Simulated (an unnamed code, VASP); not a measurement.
## AgI in VASP and in the unnamed code

```xyz
2
Lattice="0.0000 3.0638 3.0638 3.0638 0.0000 3.0638 3.0638 3.0638 0.0000" Properties=species:S:1:pos:R:3 pbc="T T T"
I     3.0638    3.0638    3.0638
Ag    0.0000    0.0000    0.0000
```

Change from the starting cell: volume scaled by 0.98.

Alike in both runs: task single point; functional PBEsol; k mesh 8 × 8 × 8; occupations fermi-dirac, width 0.05 eV; no spin polarisation.

|  | VASP | unnamed code |
| --- | --- | --- |
| version | VASP 6.6.1 | unnamed code |
| potentials or method | VASP PAW PBE potentials, release 64 (I, Ag) | unnamed-code PAW |
| plane-wave cutoff (eV) | 520 | 420 |
| valence electrons in the cell | 18 | 36 |

|  | VASP | unnamed code | unnamed code less VASP |
| --- | --- | --- | --- |
| gap on the k mesh at the Fermi level (eV) | 0.58 | 0.58 | +0.001 |
| least direct gap on the mesh (eV) | 2.20 | 2.20 | +0.001 |
| pressure (GPa) | -2.8 | -2.7 | +0.03 |

The two sets of potentials don't hold the same shells in valence.

Caveats: spin-orbit coupling is left out, which moves the levels of the heavy elements; the PAW data sets were made with another functional, which shifts forces and pressure a little (VASP); the PAW data sets come from PBE, with cores solved anew for the run's functional, which leaves a small shift of forces and pressure (unnamed code). A k mesh can miss the band edges.

Time and hardware:

- unnamed code: 0.98 s of wall time on 2 threads of an Intel Xeon Platinum 8488C (Sapphire Rapids), started by `dft run input.yaml --threads 2 --pin off --max-ram 5632MiB --backend cpu --events-out ev --progress --plain --runs-dir out`.

Each run was timed once on a host shared with other jobs, which can slow it. A time includes anything else that the run computed. The unnamed code was a development build. These times show the scale of the cost.
